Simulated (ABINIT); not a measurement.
Input of an ABINIT 10.8.3 (patched build) run:

Contents of run.abi:

```
# Pseudopotentials
pp_dirpath "./"
pseudos "Hf.GGA_PBE-JTH.xml, S.GGA_PBE-JTH.xml"

# Structure
acell 3*1.0
rprim
     6.8779684858     0.0000000000     0.0000000000
    -3.4389842429     5.9564954351     0.0000000000
     0.0000000000     0.0000000000    11.4433545989
ntypat 2
znucl 72 16
natom 3
typat 1 2 2
xcart
     0.0000000000     0.0000000000     0.0000000000
    -0.0000000003     3.9709969569     2.7011803942
     3.4389842432     1.9854984782     8.7421742047

# Plane-wave basis
ecut 653.073270 eV
pawecutdg 46.0
pawxcdev 0

# k points
kptopt 1
ngkpt 8 8 5
nshiftk 1
shiftk 0.0 0.0 0.0

# Exchange and correlation
ixc -120135

# Bands and occupations
nband 16
occopt 3
tsmear 0.05 eV

# SCF cycle
nstep 100
tolvrs 1.0e-9

# Output
iomode 3
prtwf 0
prteig 0
prtebands 0
enunit 1
prtden 1
prtvha 1
prtvclmb 1
prtpot 1
```

Potentials or basis: JTH PAW PBE v2.0.

Run with:

```sh
$ abinit run.abi > log 2>&1
```

Task: Estimate the band gap on the k mesh.

Result: 1.15 eV, indirect (least direct gap 1.86 eV).

Task: Predict the pressure.

Result: -1.5 GPa.

Task: What does it give for the largest force?

Result: 0.128 eV/Å.

Stress tensor (GPa, compression positive):
```
-2.16  0.00  0.00
 0.00 -2.16  0.00
 0.00  0.00 -0.14
```

Caveat: the PAW data sets were made with another functional, which shifts forces and pressure a little; spin-orbit coupling is left out, which moves the levels of the heavy elements; an odd mesh through Γ misses points on the zone boundary, where band edges often lie; this functional lacks dispersion, which binds the layers, so the pressure and a relaxed spacing across them are unreliable.

The gap isn't set beside the measured one, since this odd mesh misses points on the zone boundary.

Timing: a run of the AM05 single point behind this (3 atoms in its input) took 64 s on one thread of Arm Neoverse V2. The host was shared, so the time is rough.
